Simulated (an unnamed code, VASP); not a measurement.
**CuO in VASP and in the unnamed code**

```xyz
4
Lattice="2.2968 -1.6784 0.0000 2.2968 1.6784 0.0000 -0.8430 0.0000 4.9562" Properties=species:S:1:pos:R:3 pbc="T T T"
Cu    1.1484    0.8285    0.0000
Cu    0.7269   -0.8285    2.4781
O     2.0301   -0.2783    1.2574
O     1.6086    0.2783    3.7355
```

Alike in both runs: task single point; functional RPBE; k mesh 10 × 10 × 5; occupations fermi-dirac, width 0.05 eV; no spin polarisation.

```csv
,VASP,unnamed code
version,VASP 6.6.1,unnamed code
potentials or method,"VASP PAW PBE potentials, release 64 (Cu, O)",unnamed-code PAW
plane-wave cutoff (eV),520,420
valence electrons in the cell,34,50
```

|  | VASP | unnamed code | unnamed code less VASP |
| --- | --- | --- | --- |
| gap on the k mesh at the Fermi level (eV) | none | none | - |
| pressure (GPa) | 26.0 | 25.0 | -0.94 |
| largest component of the traceless stress (GPa) | 4.30 | 4.16 | -0.138 |
| rms of the force components (eV/Å) | 0.553 | 0.537 | -0.0159 |

Atom by atom the forces differ by 0.026 eV/Å (rms over components). A gap of «none» marks a metal or a gap that the smearing closes. The functional is the same, so the differences come from potentials, cutoffs and numerics. The two sets of potentials don't hold the same shells in valence.

Caveats: the run has no spin polarisation; semilocal functionals often make such compounds metallic where correlation or magnetic order opens a gap, which also shifts bond lengths; so large a pressure means that the cell lies far from this level's equilibrium, or that cutoff or potentials fall short (VASP); the potentials were made for another functional, which shifts forces and pressure (VASP); the pressure holds a Pulay correction of +0.7 GPa for the finite cutoff (unnamed code); the PAW data sets come from PBE, with cores solved anew for the run's functional, which leaves a small shift of forces and pressure (unnamed code).

How long it took:

- unnamed code: 8.1 s of wall time on 2 threads of an Arm Neoverse V1, started by `dft run input.yaml --threads 2 --pin off --max-ram 5632MiB --backend cpu --events-out ev --progress --plain --runs-dir out`.

Each time is that of a single run on a host shared with other jobs, which can slow it. A time includes anything else that the run computed. The unnamed code was a development build.
